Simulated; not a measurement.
# Forms of BiSe2: one energy to predict

Theory: DFT PBE, scalar-relativistic, plane waves, PAW. All cells share a 420 eV cutoff and Γ-centred k meshes spaced at most about 0.3 Å⁻¹ (about 0.25 or finer for metals, 2π included). No spin polarisation.

These are static total energies at zero pressure. Rows are sorted by volume; energies count from the lowest form computed. Coordination counts Se atoms around Bi (those within 1.25 times the shortest such distance or 1.15 times the sum of covalent radii; a plus sign parts nearer from farther groups; the shortest distance is added where it is long for a bond; a slash parts the counts of unlike sites). The table shows 6 of 8 forms computed.

```csv
row,form,source,atoms,coordination,V (Å³/atom),gap on mesh (eV),ΔE (meV/atom)
1,P6/mmm,invented,3,Bi 12 from 3.4 Å,25.0,0,540
2,I4/mmm,invented,3,Bi 8+2,25.5,0,349
3,"CaC2 type, I4/mmm",invented,3,Bi 8+2 from 3.2 Å,27.9,0,414
4,P4/mmm,invented,3,Bi 8,28.8,0,346
5,I4/mmm,invented,3,Bi 8,29.1,0,?
6,C2/m,Materials Project,12,Bi 1+4/5,29.9,0.75,0
```

The cell of row 5:

```
Bi Se
1.0
    -2.37680    2.37680    3.86921
     2.37680   -2.37680    3.86921
     2.37680    2.37680   -3.86921
Bi Se
1 2
Cartesian
  0.0000 0.0000 0.0000
  0.0000 2.3768 1.9346
  2.3768 0.0000 1.9346
```

**Question.** Estimate the missing energy, and say where the row ranks.

**Answer.** 246 meV/atom, which puts it above row 6 and below row 4. Counting Se atoms around Bi, row 5 has Bi 8 and the lowest form (row 6) has Bi 1+4/5. The lowest form (row 6) holds Se–Se pairs (shortest 2.39 Å); in row 5 the shortest Se–Se distance is 3.36 Å.

Materials Project cells can be hypothetical, and an observed structure of this formula, if there is one, may be missing.

Weakly bound directions are ill-defined at this level, which has no dispersion term (C2/m, I4/mmm at 25.5 Å³/atom), and this can change margins and order among such cells. These runs have no spin–orbit coupling, which can matter for Bi. Kohn–Sham gaps at this level usually fall short of measured ones. The missing spin–orbit coupling can work the other way here. In I4/mmm at 29.1 Å³/atom, P4/mmm, I4/mmm at 25.5 Å³/atom, I4/mmm at 27.9 Å³/atom, P6/mmm an odd number of electrons in the primitive cell allows no gap without spin; a larger cell or a magnetic state could open one. Cells relaxed within their symmetry can be saddle points. Some types were kept out of the candidates beforehand, so the set may lack a known form.
